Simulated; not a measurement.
The system is CuCl2.

```
CELL_PARAMETERS angstrom
-2.25486 2.25486 6.85990
2.25486 -2.25486 6.85990
2.25486 2.25486 -6.85990
ATOMIC_POSITIONS crystal
Cu 0.00000 0.00000 0.00000
Cl 0.00000 0.50000 0.50000
Cl 0.50000 0.00000 0.50000
```

Measurements of this composition are mostly on another form, of space group No. 12.

| Item | Value |
| --- | --- |
| Program | unnamed code |
| Task | relaxation of cell and atoms |
| Functional | PBEsol |
| Potentials or basis | built-in PAW |
| Cutoff | 420 eV (not typed: the program's choice for these potentials) |
| k mesh | 8 × 8 × 8 |
| Occupations | fermi-dirac, width 0.05 eV |
| Spin | no spin polarisation |
| Hubbard terms | Cu d U = 4 eV |

At the start: volume 46.50 Å³/atom.

Task: Where does the relaxation end?

Result: It ends after 4 steps and the volume is 45.49 Å³/atom (-2.2 %); space group I4/mmm (No. 139, to 0.05 Å).

Step by step:
```tsv
step	energy change (eV)	largest force (eV/Å)	volume (Å³)
1	0.0000	0.0000	139.51
2	-0.0069	0.0000	138.12
3	-0.0096	0.0000	136.47
4	-0.0094	0.0000	136.47
```

Final structure:
```xyz
3
Lattice="-2.2310 2.2310 6.8543 2.2310 -2.2310 6.8543 2.2310 2.2310 -6.8543" Properties=species:S:1:pos:R:3 pbc="T T T"
Cu    0.0000    0.0000    0.0000
Cl    2.2310    0.0000    0.0000
Cl    0.0000    2.2310    0.0000
```

Caveat: the plane-wave basis is chosen anew once the cell has moved, so the energies of steps on either side of that aren't comparable; an odd number of electrons without spin polarisation forces a metal; a magnetic or distorted state may lie lower; the run has no spin polarisation; U without spin polarisation on a metal has little footing; the PAW data sets come from PBE, with cores solved anew for the run's functional, which leaves a small shift of forces and pressure.

Run time: the PBEsol+U cell relaxation behind this (3 atoms in its input) took 49 s on 2 threads of Intel Xeon at 2.5 GHz (Skylake/Cascade Lake), with a peak memory of 0.6 GiB. The command was `dft run input.yaml --threads 2 --pin off --max-ram 5632MiB --backend cpu --events-out ev --progress --plain --runs-dir out`. The host was shared with other jobs. The program was a development build.
